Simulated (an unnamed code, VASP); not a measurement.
**Cross-check of LiF (Griceite) between VASP and the unnamed code**

One calculation is typed for both programs; each brings its own data sets and cutoff. How far apart do they land? The cell is taken from a series of VASP runs on this material, whose earlier steps may have relaxed, scaled or displaced it; both programs get it as it stands. Other levels of theory on this material are compared in a session of their own.

Method: plane waves, with VASP 6.6.1 beside it; band structure at r2SCAN with rVV10, in the unnamed code.

## 1. The starting structure

Symmetry: Fm-3m, No. 225, cubic system. Conventional cell: a = 3.958 Å, b = 3.958 Å, c = 3.958 Å, α = 90.00°, β = 90.00°, γ = 90.00°. Nearest to Li lie 6 F at 1.98 Å. F has 6 Li at 1.98 Å nearest. Farther neighbours and most contacts between anions are not listed.

## 2. The unnamed code: band structure, r2SCAN with rVV10

The unnamed code runs on its default PAW (the set named soft_2) files.

The same path points are solved in both programs, so levels can be compared one by one.

Contents of input.yaml:

```yaml
crystal:
  lattice:
    - [0.0, 1.9788950195, 1.9788950195]
    - [1.9788950195, 0.0, 1.9788950195]
    - [1.9788950195, 1.9788950195, 0.0]
  atoms:
    - { symbol: Li, position: [0.0, 0.0, 0.0] }
    - { symbol: F, position: [0.5, 0.5, 0.5] }
hamiltonian:
  xc: r2scan
  pseudopotentials: { kind: paw }
  dispersion: rvv10
kpoints:
  mp_grid: { grid: [10, 10, 10] }
  band_path:
    path:
      - [0.0, 0.0, 0.0]
      - [0.16667, 0.0, 0.16667]
      - [0.33333, 0.0, 0.33333]
      - [0.5, 0.0, 0.5]
      - [0.5, 0.08333, 0.58333]
      - [0.5, 0.18333, 0.68333]
      - [0.5, 0.25, 0.75]
      - [0.45, 0.3, 0.75]
      - [0.40833, 0.34167, 0.75]
      - [0.35, 0.35, 0.7]
      - [0.225, 0.225, 0.45]
      - [0.075, 0.075, 0.15]
      - [0.05, 0.05, 0.1]
      - [0.03333, 0.03333, 0.03333]
      - [0.23333, 0.23333, 0.23333]
      - [0.4, 0.4, 0.4]
      - [0.51667, 0.46667, 0.51667]
      - [0.55833, 0.38333, 0.55833]
      - [0.60833, 0.28333, 0.60833]
      - [0.60833, 0.25, 0.64167]
      - [0.55833, 0.25, 0.69167]
      - [0.51667, 0.25, 0.73333]
      - [0.5, 0.3, 0.7]
      - [0.5, 0.38333, 0.61667]
      - [0.5, 0.48333, 0.51667]
      - [0.475, 0.475, 0.55]
      - [0.425, 0.425, 0.65]
      - [0.38333, 0.38333, 0.73333]
      - [0.59167, 0.18333, 0.59167]
      - [0.55, 0.1, 0.55]
      - [0.5, 0.0, 0.5]
    npoints: 1
scf:
  occupations: { method: gaussian, width: 0.05 }
  n_extra_bands: 7
output:
  forces: true
  stress: true
  eigenvalues: true
```

Run with:

```bash
$ dft run input.yaml --threads 2 --pin off --max-ram 4608MiB --backend cpu --events-out ev --progress --plain --runs-dir out
```

Numbers of over 12 decimals in the logs are rounded to 6 here.

The log of the run:

```text
scf.n_extra_bands = 7 over 5 filled bands (N_el = 10.0): the run solves 12 bands
Engine: dft, aarch64-unknown-linux-gnu
Pseudopotentials: kind: paw
Pseudopotential: Li, paw, valence charge 3, recommended cutoff 500 eV (meta_gga), Li.paw
Pseudopotential: F, paw, valence charge 7, recommended cutoff 500 eV (meta_gga), F.paw
Functional definition: r2SCAN+rVV10
  parameter k0 = 0.174
  parameter k1 = 0.065
  parameter a1 = 4.9479
  exchange = r2scan_x(k0 = k0, k1 = k1, a1 = a1)
  correlation = r2scan_c + rvv10(11.95, 0.0093)
Crystal: 2 atoms, lattice volume = 15.499 Å³
Basis set: ecut = 500 eV, 411 PW (Γ), exchange–correlation on 96×96×96 points (64 copies of the dense FFT grid, shifted against one another)
Bands: 12, of which v1, the nominal top of the filled ones, is band 5 counted from 1 (4 counted from 0)
Symmetry: 48 space group operations
Space group: Fm-3m (ITA 225), of the structure as read, at distance tolerance 2.5e-5 Å
k-points: 47 of 1000
Non-local potential: Li, projectors of the file, l = 0: 3, l = 1: 2, l = 2: 1
Non-local potential: F, projectors of the file, l = 0: 2, l = 1: 2, l = 2: 1
PAW form: soft (Blöchl's): semilocal exchange-correlation on the pseudo side does not see the compensation charge
rVV10 density: all electrons in the spheres
PAW frozen core: F, regenerated for the run's functional (the file was generated under x = pbe(κ = 0.804, μ = 0.219515), c = pbe(β = 0.066725))
PAW one-centre angular grid: Li, 302 points (default); XC on 327 of its mesh's 2665 points in the sphere
PAW one-centre angular grid: F, 302 points (default); XC on 160 Gauss nodes
Initial density: superposition of atomic densities (neutral atoms: chi_scale 0, normalization atom), corrected by the library's trained network
Initial wavefunctions: pseudopotential atomic-orbital guess
Functional: x = r2scan, c = r2scan + rvv10(b = 11.95, C = 0.0093); τ floored in thin density (d = 2e-4 eV/Å³)
SCF iter   1: F=—  HF=-1017.862478 eV  |F-HF|=—  |Δ(HF+E_count)|=         —  Δρ=5.81e-3  dr2=4.32e-3  dr2_τ=3.34e-2  ethr=1.77e-3  ⟨swp⟩=5.3  Hψ=3184  notcnv=0  defer=35
preconditioner: auto → none  [insulator: Δε(μ)=10.631 eV  Ē_g=30.705 eV  σ=0.050 eV  W_gap=1.00  n_scr=0 (ndim 8)  ℏωp=26.7 eV  f_vac=0.000  D(μ)=0.00/eV (n_scr^D=0)  ε∞_Penn≈1.8]
SCF iter   2: F=—  HF=-1017.907314 eV  |F-HF|=—  |Δ(HF+E_count)|=   4.48e-2  Δρ=3.61e-3  dr2=4.82e-4  dr2_τ=1.82e-4  ethr=4.32e-5  ⟨swp⟩=2.0  Hψ=1387  notcnv=0  defer=117
SCF iter   3: F=—  HF=-1017.907309 eV  |F-HF|=—  |Δ(HF+E_count)|=   4.64e-6  Δρ=1.19e-3  dr2=1.08e-4  dr2_τ=1.94e-5  ethr=4.82e-6  ⟨swp⟩=2.3  Hψ=620  notcnv=0  defer=117
SCF iter   4: F=—  HF=-1017.907290 eV  |F-HF|=—  |Δ(HF+E_count)|=   1.92e-5  Δρ=5.99e-5  dr2=4.34e-7  dr2_τ=8.86e-8  ethr=1.08e-6  ⟨swp⟩=1.0  Hψ=447  notcnv=0  defer=117
SCF iter   5: F=—  HF=-1017.907291 eV  |F-HF|=—  |Δ(HF+E_count)|=   6.57e-7  Δρ=1.73e-5  dr2=2.31e-8  dr2_τ=4.96e-9  ethr=4.34e-9  ⟨swp⟩=2.5  Hψ=646  notcnv=0  defer=117
SCF iter   6: F=-1017.907291 eV  HF=-1017.907291 eV  |F-HF|=8.04e-10  |Δ(HF+E_count)|=   3.19e-8  Δρ=5.70e-6  dr2=2.89e-9  dr2_τ=2.09e-10  ethr=2.31e-10  ⟨swp⟩=6.3  Hψ=2412  notcnv=0
SCF 1 converged in 6 iterations: F = -1017.907291 eV  dr2 = 2.89e-9
  greatest PAW one-centre occupation: 0.999 electrons in one spin orbital (limit 2), on the Li atom at site 0 (counted from 0), in its partial waves of l = 0
NSCF: frozen V_eff on 31 k-points
SCF converged after 6 iterations
Free energy (F): -1017.907291 eV
Harris-Foulkes:  -1017.907291 eV  (|F-HF|=8.04e-10)
Internal energy: -1017.907291 eV  (E = F + TS)
E sigma→0 (E₀):  -1017.907291 eV
Fermi energy:    6.047226 eV
--- Per-component energies (eV) ---
  E_band       = -124.459685
  E_kinetic    = 232.768134
  E_local      = -627.064004  (includes V_loc(G=0)·N_el)
  E_nonlocal   = 39.706999
  E_hartree    = 219.657927
  E_xc         = -90.812292
  E_vxc        = -133.130024  (∫ρ·V_xc dr)
  E_paw        = -225.120262  (= ΣΔE_a)
  E_vpaw       = -85.687121  (= ΣTr[D̂ρ^β])
  E_aug_tail   = 0.000593  (compensation charges beyond the density's cutoff)
  E_vtau       = 9.631274  (kinetic-family band-sum trace: ∫τ·v_τ [+ j·A + Jᵃ·Aᵃ] dr)
  E_ewald      = -567.012993
  E_core_change = -0.031392  (= ΣΔE_core)
  E_smearing   = -0.000000  (= −TS)
  E_closure    = -0.000000  (closes the sum)
  Σ components = -1017.907291   (vs F -1017.907291, Δ=0.00e0)
--- Forces (eV/Å), atoms counted from 1 ---
  atom   1  Li    -0.00000000     0.00000000    -0.00000000
  atom   2  F      0.00000000    -0.00000000    -0.00000000
  max |Σ_I F_I| component: 2.49e-29 eV/Å
--- Stress (GPa, compression-positive) ---
        0.999916       0.000000       0.000000
        0.000000       0.999916       0.000000
        0.000000      -0.000000       0.999916
  P = ⅓ Tr σ = 0.9999 GPa (9.999 kbar)
--- Band table (eV; the first three rows and the last of 47) ---
  k-point 0: bands = [... 1 lower, -20.4577, 0.7979, 0.7979, 0.7979, 11.2963, 26.9059, 26.9059, 26.9059, ... 3 higher]
  k-point 1: bands = [... 1 lower, -20.4162, 0.4936, 0.7720, 0.7720, 11.5968, 23.8717, 25.5528, 25.5528, ... 3 higher]
  k-point 2: bands = [... 1 lower, -20.3052, -0.2422, 0.7053, 0.7053, 12.2575, 21.2960, 23.9682, 23.9682, ... 3 higher]
  k-point 46: bands = [... 1 lower, -19.7271, -1.7635, -1.1057, -0.0895, 17.3489, 17.5823, 20.0639, 22.2114, ... 3 higher]
```

It took 1.9 s on 2 threads of Arm Neoverse V2, shared host; peak memory 0.32 GiB; 3 s of CPU time.

## 3. VASP: band structure, r2SCAN with rVV10

The same cell, functional, mesh and smearing now go to VASP, with its own data sets and cutoff.

Lines of VASP's logs that name or quote its potential files are left out.

Contents of INCAR:

```
SYSTEM = LiF
PREC = Accurate
ENCUT = 650
EDIFF = 1E-06
NELM = 100
ISMEAR = 0
SIGMA = 0.05
LREAL = .FALSE.
ALGO = Normal
METAGGA = R2SCAN
LUSE_VDW = .TRUE.
IVDW_NL = 2
BPARAM = 11.95
CPARAM = 0.0093
LASPH = .TRUE.
NBANDS = 17
LORBIT = 11
LWAVE = .FALSE.
LCHARG = .FALSE.
KPAR = 2
```

Contents of POSCAR:

```
LiF
1.0
    0.0000000000      1.9788950195      1.9788950195
    1.9788950195      0.0000000000      1.9788950195
    1.9788950195      1.9788950195      0.0000000000
Li F
1 1
Direct
    0.0000000000      0.0000000000      0.0000000000
    0.5000000000      0.5000000000      0.5000000000
```

Contents of KPOINTS:

```
Automatic mesh
0
Gamma
10 10 10
0 0 0
```

Contents of KPOINTS_OPT:

```
Line mode
16
Line-mode
Reciprocal
  0.00000000   0.00000000   0.00000000 GAMMA
  0.50000000   0.00000000   0.50000000 X

  0.50000000   0.00000000   0.50000000 X
  0.50000000   0.25000000   0.75000000 W

  0.50000000   0.25000000   0.75000000 W
  0.37500000   0.37500000   0.75000000 K

  0.37500000   0.37500000   0.75000000 K
  0.00000000   0.00000000   0.00000000 GAMMA

  0.00000000   0.00000000   0.00000000 GAMMA
  0.50000000   0.50000000   0.50000000 L

  0.50000000   0.50000000   0.50000000 L
  0.62500000   0.25000000   0.62500000 U

  0.62500000   0.25000000   0.62500000 U
  0.50000000   0.25000000   0.75000000 W

  0.50000000   0.25000000   0.75000000 W
  0.50000000   0.50000000   0.50000000 L

  0.50000000   0.50000000   0.50000000 L
  0.37500000   0.37500000   0.75000000 K

  0.62500000   0.25000000   0.62500000 U
  0.50000000   0.00000000   0.50000000 X
```

The projector-augmented-wave data sets are Li_sv and F (PBE family, release 64).

Run with:

```bash
$ mpirun -np 2 vasp_std
```

The log of the run:

```text
[banner, memory and clock lines left out]
running    2 mpi-ranks, on    1 nodes
 distrk:  each k-point on    1 cores,    2 groups
 distr:  one band on    1 cores,    1 groups

 POSCAR found type information on POSCAR LiF
 POSCAR found :  2 types and       2 ions
|                                                                             |
|               ----> ADVICE to this user running VASP <----                  |
|                                                                             |
|     You have switched on vdW-DFT.                                           |
|     This routine was written and supplied by Jiri Klimes. We recommend      |
|     that you carefully read and cite the following publications:            |
|       J. Klimes, D.R. Bowler, A. Michelides                                 |
|          J. Phys.: Cond Matt. 22 022201 (2010)                              |
|       J. Klimes, D.R. Bowler, A. Michelides                                 |
|          Phys. Rev. B. 83, 195131 (2011)                                    |
|     and references therein.                                                 |
|                                                                             |

|                                                                             |
|               ----> ADVICE to this user running VASP <----                  |
|                                                                             |
|     You enforced a specific xc type in the INCAR file but a different       |
|     [... a line on the potential file left out ...]
|     I HOPE YOU KNOW WHAT YOU ARE DOING!                                     |
|                                                                             |

 LDA part: xc-table for (None), standard interpolation
 POSCAR, INCAR and KPOINTS ok, starting setup
 FFT: planning ... GRIDC
 FFT: planning ... GRID_SOFT
 FFT: planning ... GRID
 WAVECAR not read
 entering main loop
       N       E                     dE             d eps       ncg     rms          rms(c)
Total rVV10 correction in eV:      0.2908349    10.0006423
Total rVV10 correction in eV:      0.2908349    10.0006423
DAV:   1     0.439453365982E+02    0.43945E+02   -0.57823E+03  1614   0.718E+02
DAV:   2    -0.132301785959E+02   -0.57176E+02   -0.55489E+02  2228   0.190E+02
DAV:   3    -0.146430891498E+02   -0.14129E+01   -0.14104E+01  1853   0.260E+01
DAV:   4    -0.146489477797E+02   -0.58586E-02   -0.58580E-02  2026   0.184E+00
DAV:   5    -0.146489751986E+02   -0.27419E-04   -0.27418E-04  1935   0.116E-01    0.381E+00
Total rVV10 correction in eV:      0.3047014    10.0006424
Total rVV10 correction in eV:      0.3047014    10.0006424
DAV:   6    -0.115929200499E+02    0.30561E+01   -0.47824E-01  1635   0.436E+00    0.153E+00
Total rVV10 correction in eV:      0.3165254    10.0006424
Total rVV10 correction in eV:      0.3165254    10.0006424
DAV:   7    -0.115899456123E+02    0.29744E-02   -0.41947E-01  1989   0.370E+00    0.124E+00
Total rVV10 correction in eV:      0.3133561    10.0006424
Total rVV10 correction in eV:      0.3133561    10.0006424
DAV:   8    -0.117806867837E+02   -0.19074E+00   -0.11771E+00  1755   0.579E+00    0.313E+00
Total rVV10 correction in eV:      0.3218307    10.0006424
Total rVV10 correction in eV:      0.3218307    10.0006424
DAV:   9    -0.115865937405E+02    0.19409E+00   -0.80121E-01  1717   0.457E+00    0.973E-02
Total rVV10 correction in eV:      0.3215229    10.0006424
Total rVV10 correction in eV:      0.3215229    10.0006424
DAV:  10    -0.115860452683E+02    0.54847E-03   -0.10821E-02  1875   0.830E-01    0.124E-01
Total rVV10 correction in eV:      0.3219619    10.0006424
Total rVV10 correction in eV:      0.3219619    10.0006424
DAV:  11    -0.115860979676E+02   -0.52699E-04   -0.55855E-05  1936   0.685E-02    0.965E-02
Total rVV10 correction in eV:      0.3217322    10.0006424
Total rVV10 correction in eV:      0.3217322    10.0006424
DAV:  12    -0.115859300638E+02    0.16790E-03   -0.81860E-04  1839   0.150E-01    0.582E-03
Total rVV10 correction in eV:      0.3217635    10.0006424
Total rVV10 correction in eV:      0.3217635    10.0006424
DAV:  13    -0.115859287268E+02    0.13370E-05   -0.85955E-06  1968   0.231E-02    0.283E-03
Total rVV10 correction in eV:      0.3217654    10.0006424
Total rVV10 correction in eV:      0.3217654    10.0006424
DAV:  14    -0.115859285539E+02    0.17294E-06   -0.11413E-07  1262   0.253E-03
Total rVV10 correction in eV:      0.3217728    10.0006424
Total rVV10 correction in eV:      0.3217728    10.0006424
Total rVV10 correction in eV:      0.3217671    10.0006424
Total rVV10 correction in eV:      0.3217671    10.0006424
   1 F= -.11585929E+02 E0= -.11585929E+02  d E =-.584815E-24
 Start KPOINTS_OPT (optional k-point list driver)
k-point batch [1-47\160]
       N       E                     dE             ncg
DAV:   1    -0.440135434179E+04   -0.27674E+05     1630
DAV:   2    -0.685257889012E+04   -0.24512E+04     2150
DAV:   3    -0.691215176853E+04   -0.59573E+02     2063
DAV:   4    -0.691250396899E+04   -0.35220E+00     2035
DAV:   5    -0.691250693818E+04   -0.29692E-02     2017
DAV:   6    -0.691250698491E+04   -0.46736E-04     2050
DAV:   7    -0.691250698576E+04   -0.85056E-06     1950
[...]
k-point batch [142-160\160]
       N       E                     dE             ncg
DAV:   1     0.131782672282E+05   -0.13408E+05      654
DAV:   2     0.121540280235E+05   -0.10242E+04      820
DAV:   3     0.121297223836E+05   -0.24306E+02      962
DAV:   4     0.121296013783E+05   -0.12101E+00      788
DAV:   5     0.121296008650E+05   -0.51335E-03      978
DAV:   6     0.121296008629E+05   -0.20502E-05      836
DAV:   7     0.121296008629E+05   -0.16244E-08      976
```

Hardware: 2 MPI ranks of Intel Xeon 6975P-C (Granite Rapids), shared host.

[end of part 1 of 2]

[Lines on the potential files, build, host, timing and source positions are cut from VASP's logs without a mark.]

[Logs are printed without paths, hosts, clocks, repeated set-up lines and the standing remarks that a program may print on its own settings, such as how far it seeks lower states.]

[Hosts, paths, dates, database ids (printed as entryN), source tags and the programs' standing remarks are cut or masked in the printed files.]
